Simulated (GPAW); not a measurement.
# TiCo3 (P1) in GPAW: single point with PBE

Aim: the single point of TiCo3 with PBE.

Program: GPAW 26.7.0. These are calculated values, not measurements. Logs are shortened: lines on timing, memory, paths and dates and some standing lists are left out, and cuts for length are marked. The log counts tension as positive stress, the text compression.

### Step 1. The cell of the first run

The typed cell holds 4 atoms: a = 3.571 Å, b = 3.571 Å, c = 3.571 Å, α = 90.00°, β = 90.00°, γ = 90.00°.

### Step 2. Single point, PBE, collinear spin, ferromagnetic start (atoms moved at random, drawn with an rms of 0.05 Å)

File run.py:

```python
from ase import Atoms
from ase.dft.bandgap import bandgap
from ase.io import write
from ase.units import GPa
from ase.parallel import parprint
from gpaw import GPAW, PW

atoms = Atoms(['Co', 'Co', 'Co', 'Ti'],
              cell=[[3.571, 0.0, 0.0],
                    [0.0, 3.571, 0.0],
                    [0.0, 0.0, 3.571]],
              scaled_positions=[[0.493418, 0.504176, -0.002378],
                                [0.504561, -0.005065, 0.502566],
                                [-0.013529, 0.504512, 0.504203],
                                [-0.009654, 0.009258, -0.01124]],
              pbc=True)
atoms.set_initial_magnetic_moments([2.0, 2.0, 2.0, 1.0])

calc = GPAW(mode=PW(600),
            xc='PBE',
            kpts={'size': (8, 8, 8), 'gamma': True},
            occupations={'name': 'fermi-dirac', 'width': 0.05},
            nbands=39,
            convergence={'density': 1e-05, 'energy': 1e-05},
            maxiter=150,
            txt='gpaw.txt')
atoms.calc = calc
energy = atoms.get_potential_energy()
forces = atoms.get_forces()
stress = atoms.get_stress()
calc.write('gs.gpw')
write('result.traj', atoms)
parprint(f'Energy: {energy:.6f} eV')
parprint('Forces (eV/A):')
parprint(forces.round(4))
parprint('Stress (GPa):', (stress / GPa).round(3))
parprint('Moments:', calc.get_magnetic_moments().round(3))
parprint('Fermi level:', round(calc.get_fermi_level(), 4), 'eV')
parprint(f'Gap: {bandgap(calc)[0]:.4f} eV, direct: {bandgap(calc, direct=True)[0]:.4f} eV')
```

Potentials or basis: GPAW PAW data sets (gpaw-data 1.2.1), pw.

On the command line:

```
> OMP_NUM_THREADS=1 mpirun -n 4 gpaw python run.py
```

gpaw.txt:

```text
__  _  _
 | _ |_)|_||  |
 |__||  | ||/\| - 26.7.0

Input parameters:
  mode=PW(ecut=600.0),
  convergence={'density': 1e-05, 'energy': 1e-05},
  kpts=MonkhorstPack(size=(8, 8, 8), gamma=True),
  maxiter=150,
  nbands=39,
  occupations=Occupations(name='fermi-dirac', width=0.05),
  xc=XC(name='PBE')

Diagonalizing LCAO Hamiltonian
Converting LCAO to pw mode
   .--------.
  /|  Co    |
 * |    CoTi|
 | |       Co
 | .--------.
 |/        /
 *--------*

Atoms  # Å, Bohr magnetons
|   | symbol |         x |         y |         z |    initial magnetic moments |
|---|--------|-----------|-----------|-----------|-----------------------------|
| 0 |     Co |  1.761996 |  1.800412 | -0.008492 | ( 0.0000,  0.0000,  2.0000) |
| 1 |     Co |  1.801787 | -0.018087 |  1.794663 | ( 0.0000,  0.0000,  2.0000) |
| 2 |     Co | -0.048312 |  1.801612 |  1.800509 | ( 0.0000,  0.0000,  2.0000) |
| 3 |     Ti | -0.034474 |  0.033060 | -0.040138 | ( 0.0000,  0.0000,  1.0000) |

Unit cell  # Å
| periodic |        x |        y |        z |  lengths |    angles |
|----------|----------|----------|----------|----------|-----------|
|      yes | 3.571000 | 0.000000 | 0.000000 | 3.571000 | 90.000000 |
|      yes | 0.000000 | 3.571000 | 0.000000 | 3.571000 | 90.000000 |
|      yes | 0.000000 | 0.000000 | 3.571000 | 3.571000 | 90.000000 |

Number of symmetries: 1
Symmetry operations  # r_c * U_cc + t_c -> r_c
|   | kind |            matrix            |
|---|------|------------------------------|
| 0 |  E   |  1, 0, 0,  0, 1, 0,  0, 0, 1 |

BZ-sampling:
  Number of BZ points: 512
  Number of IBZ points: 260

  Monkhorst-Pack size: [8, 8, 8]
  Monkhorst-Pack shift: [0.0625, 0.0625, 0.0625]

K-points  # in reciprocal-cell coordinates
|     |                                coordinates |     weight |
|-----|--------------------------------------------|------------|
|   0 | (  0.00000000,   0.00000000,   0.00000000) | 0.00195312 |
|   1 | (  0.00000000,   0.00000000,   0.12500000) | 0.00390625 |
|   2 | (  0.00000000,   0.00000000,   0.25000000) | 0.00390625 |
|   3 | (  0.00000000,   0.00000000,   0.37500000) | 0.00390625 |
|   4 | (  0.00000000,   0.00000000,   0.50000000) | 0.00195312 |
|   5 | (  0.00000000,   0.12500000,  -0.37500000) | 0.00390625 |
|   6 | (  0.00000000,   0.12500000,  -0.25000000) | 0.00390625 |
|   7 | (  0.00000000,   0.12500000,  -0.12500000) | 0.00390625 |
|   8 | (  0.00000000,   0.12500000,   0.00000000) | 0.00390625 |
|   9 | (  0.00000000,   0.12500000,   0.12500000) | 0.00390625 |
| ... |                                            |            |
| 259 | (  0.50000000,   0.50000000,   0.50000000) | 0.00195312 |

Plane wave coefficients: 1568
Cutoff: 600.0 eV

Spin-components: 2 (collinear spins)
Bands:           39
Projectors:      24
Spin-degeneracy: 1
Datatype:        complex128

Parallelization:
  kpt:    4
  domain: 1
  band:   1

Density:
  Valence electrons: 39.0
  Components: 2
  Grid points: [21 21 21]
  Charge: 0.0  # |e|

Potential:
  Grid points: [21 21 21]

species:
  Co:
    name:    Cobalt
    Z:       27.0
    valence: 9
    core:    18
    charge:  0.0  # [|e|]
    compensation charges:
      type: gauss
      rc: 0.32  # [Å]
      lmax: 2
    cutoffs:
      filter: 1.87  # [Å]
      core: 2.55  # [Å]
    projectors
    | kind |    occ | energy [eV] | rcut [Å] |
    |------|--------|-------------|----------|
    |   4s |  2.000 |      -5.469 |    1.005 |
    |   4p |  0.000 |      -1.277 |    1.058 |
    |   3d |  7.000 |      -8.205 |    1.005 |
    |    s |        |      21.742 |    1.005 |
    |    p |        |      25.934 |    1.058 |
    |    d |        |      19.007 |    1.005 |

    Using partial waves for Co as LCAO basis

  Ti:
    name:    Titanium
    Z:       22.0
    valence: 12
    core:    10
    charge:  0.0  # [|e|]
    compensation charges:
      type: gauss
      rc: 0.38  # [Å]
      lmax: 2
    cutoffs:
      filter: 2.23  # [Å]
      core: 1.02  # [Å]
    projectors
    | kind |    occ | energy [eV] | rcut [Å] |
    |------|--------|-------------|----------|
    |   3s |  2.000 |     -62.623 |    1.270 |
    |   4s |  2.000 |      -4.466 |    1.270 |
    |   3p |  6.000 |     -38.862 |    1.058 |
    |   4p |  0.000 |      -1.466 |    1.058 |
    |   3d |  2.000 |      -4.258 |    1.058 |
    |    d |        |      22.953 |    1.058 |

    Using partial waves for Ti as LCAO basis

Reference energy: -136932.143999  # eV

eigensolver:
  PPCG
  Converge bands: occupied
  niter=2

density mixing:
  MSR1-Mixer
  Pratt-step length: 0.05
  Maximum mixing coefficient: 0.75
  Old densities: 10
  SVD Regularization: 0.005
  Good broyden scale: 1.0
  Trust region scale: 1.0
  Backstep threshold: 4.0
  History deletion threshold: 6.0
  Fourier metric: weight=20.0, sigma=0.015

occupation numbers:
  Fermi-Dirac:
    width: 0.0500  # eV

poisson solver:
  ecut: 4800.0  # eV

xc functional:
  name: PBE with 2 nearest neighbor stencil

convergence criteria:
- Maximum integral of absolute [dens]ity change: 1e-05 electrons / valence electron
- Maximum [total energy] change in last 3 cyles: 1e-05 eV / valence electron
- Maximum integral of absolute [eigenst]ate change: 4e-08 eV^2 / valence electron
maximum number of iterations: 150

SCF iterations
|iter     | |      energy | eigst |  dens |  magmom |
|---------|-|-------------|-------|-------|---------|
|iter:   1| |  -32.221514 | +0.37 |       |  +7.0143|
|iter:   2| |  -32.130992 | -1.79 | -0.81 |  +6.8087|
|iter:   3| |  -32.457899 | -1.54 | -0.85 |  +5.2776|
|iter:   4| |  -32.546621 | -2.38 | -0.94 |  +4.0347|
|iter:   5| |  -33.038193 | -2.17 | -1.19 |  +3.7869|
|iter:   6| |  -32.551691 | -2.28 | -0.96 |  +3.2098|
|iter:   7| |  -32.682066 | -2.69 | -1.42 |  +2.6970|
|iter:   8| |  -32.464603 | -2.90 | -1.31 |  +2.6230|
|iter:   9| |  -32.464052 | -4.39 | -2.20 |  +2.5568|
|iter:  10| |  -32.464217 | -4.49 | -2.49 |  +2.5290|
|iter:  11| |  -32.464329c| -5.48 | -2.95 |  +2.5403|
|iter:  12| |  -32.464350c| -5.93 | -3.26 |  +2.5471|
|iter:  13| |  -32.464334c| -6.80 | -3.67 |  +2.5469|
|iter:  14| |  -32.464316c| -7.11 | -3.92 |  +2.5464|
|iter:  15| |  -32.464310c| -7.70c| -4.15 |  +2.5458|
|iter:  16| |  -32.464308c| -7.65c| -4.29 |  +2.5455|
|iter:  17| |  -32.464307c| -7.67c| -4.72 |  +2.5453|
|iter:  18| |  -32.464308c| -7.59c| -4.77 |  +2.5454|
|iter:  19| |  -32.464308c| -8.08c| -4.72 |  +2.5454|
|iter:  20| |  -32.464307c| -8.85c| -5.18c|  +2.5454|

Converged in 20 steps
Energy contributions relative to reference atoms: (reference = -136932.143999)

Energy contributions:
  Kinetic:          38.915576
  Coulomb:         -33.086171
  Zero:             -0.074931
  External:          0.000000
  Xc:              -38.198527
  Entropy:          -0.040511
  Spinorbit:         0.000000
  ----------------------------
  Free energy:     -32.484563
  Extrapolated:    -32.464307

dipole moment: (19.937320, -1.492287, 20.359202)  # |e|*Ang

Total magnetic moment: (0.000000, 0.000000, 2.545365)

Local magnetic moments
|        x |        y |         z |
|----------|----------|-----------|
| 0.000000 | 0.000000 |  1.034932 |  # Co   0
| 0.000000 | 0.000000 |  1.032977 |  # Co   1
| 0.000000 | 0.000000 |  1.034057 |  # Co   2
| 0.000000 | 0.000000 | -0.313881 |  # Ti   3

Fermi level: 10.837
Eigenvalues  # (at kpt = [0.000, 0.000, 0.000])
| band index |      eig [eV] | occ [0-1] |      eig [eV] | occ [0-1] |
|------------|---------------|-----------|---------------|-----------|
|          0 |       -45.444 |     1.000 |       -45.778 |     1.000 |
|        ... |               |           |               |           |
|          8 |         6.959 |     1.000 |         7.544 |     1.000 |
|          9 |         6.969 |     1.000 |         7.552 |     1.000 |
|         10 |         6.974 |     1.000 |         7.557 |     1.000 |
|         11 |         9.118 |     1.000 |         9.864 |     1.000 |
|         12 |         9.124 |     1.000 |         9.872 |     1.000 |
|         13 |         9.135 |     1.000 |         9.884 |     1.000 |
|         14 |         9.999 |     1.000 |        11.244 |     0.000 |
|         15 |        10.001 |     1.000 |        11.251 |     0.000 |
|         16 |        10.533 |     0.998 |        11.875 |     0.000 |
|         17 |        10.867 |     0.354 |        12.020 |     0.000 |
|         18 |        10.871 |     0.336 |        12.022 |     0.000 |
|         19 |        10.875 |     0.319 |        12.025 |     0.000 |
|         20 |        13.056 |     0.000 |        13.429 |     0.000 |
|         21 |        13.093 |     0.000 |        13.496 |     0.000 |
|         22 |        13.989 |     0.000 |        13.947 |     0.000 |
|        ... |               |           |               |           |
|         38 |        31.419 |     0.000 |        31.552 |     0.000 |

No gap
No difference between direct/indirect transitions

Forces  # eV/Ang
|        x |        y |        z |
|----------|----------|----------|
| -0.13226 | -0.03373 |  0.17747 |  # Co   0
| -0.53095 |  0.23276 | -0.31926 |  # Co   1
|  0.33879 | -0.04817 | -0.37651 |  # Co   2
|  0.32443 | -0.15091 |  0.51823 |  # Ti   3

Stress tensor  # eV/Ang^3
|         x |         y |         z |
|-----------|-----------|-----------|
| -0.036903 |  0.001052 | -0.000620 |
|  0.001052 | -0.037397 |  0.000482 |
| -0.000620 |  0.000482 | -0.036800 |

# Writing to gs.gpw (mode='')
```

Run time: 4.3 min. Hardware: 4 MPI ranks of Arm Neoverse V2, shared host; peak memory 0.33 GiB.

What came out:

| Quantity | Value |
| --- | --- |
| Free energy | -32.4846 eV |
| Pressure | 5.9 GPa |
| Largest force | 0.662 eV/Å |
| Band gap on the k mesh | none (metal or under the smearing width) |
| Net moment | 2.55 μB per cell |
| Site moments | Co +1.03; Ti -0.31 μB |

Forces on the atoms (eV/Å):
```
Co  -0.132 -0.034  0.177
Co  -0.531  0.233 -0.319
Co   0.339 -0.048 -0.377
Ti   0.324 -0.151  0.518
```

Levels at points of the mesh, in eV from the Fermi level:
Spin up:
```csv
k point,band 18,band 19,band 20,band 21,band 22,band 23,band 24,band 25
"(0.00, 0.00, 0.00)",0.03,0.03,0.04,2.22,2.26,3.15,3.16,3.21
"(0.00, 0.00, 0.50)",-1.12,-1.12,-0.70,0.02,1.12,1.14,1.68,2.54
"(0.00, 0.50, 0.00)",-1.12,-1.11,-0.69,0.04,1.11,1.12,1.67,2.53
"(0.00, 0.50, 0.50)",-1.54,-1.39,-0.96,-0.89,1.60,1.60,1.67,1.68
"(0.50, 0.00, 0.00)",-1.12,-1.12,-0.70,0.03,1.12,1.13,1.68,2.53
"(0.50, 0.00, 0.50)",-1.53,-1.38,-0.97,-0.90,1.61,1.61,1.65,1.66
"(0.50, 0.50, 0.00)",-1.55,-1.36,-0.98,-0.90,1.60,1.62,1.66,1.67
"(0.50, 0.50, 0.50)",-0.22,-0.22,-0.19,0.67,0.68,0.68,1.84,1.85
```
Spin down:
```tsv
k point	band 15	band 16	band 17	band 18	band 19	band 20	band 21	band 22	band 23	band 24
(0.00, 0.00, 0.00)	0.41	0.41	1.04	1.18	1.18	1.19	2.59	2.66	3.11	3.13
(0.00, 0.00, 0.50)	-0.68	-0.35	-0.24	-0.21	-0.01	0.60	1.06	1.17	1.31	2.10
(0.00, 0.50, 0.00)	-0.66	-0.36	-0.24	-0.20	-0.02	0.61	1.12	1.17	1.24	2.08
(0.00, 0.50, 0.50)	-1.40	-1.27	-0.40	-0.34	-0.33	-0.11	0.12	1.67	1.69	2.06
(0.50, 0.00, 0.00)	-0.70	-0.33	-0.24	-0.22	0.00	0.60	1.12	1.18	1.25	2.09
(0.50, 0.00, 0.50)	-1.41	-1.29	-0.39	-0.33	-0.31	-0.12	0.11	1.67	1.68	2.05
(0.50, 0.50, 0.00)	-1.40	-1.27	-0.38	-0.35	-0.33	-0.12	0.10	1.68	1.69	2.05
(0.50, 0.50, 0.50)	-0.79	-0.78	-0.28	0.53	0.53	0.54	1.01	1.01	1.03	2.37
```
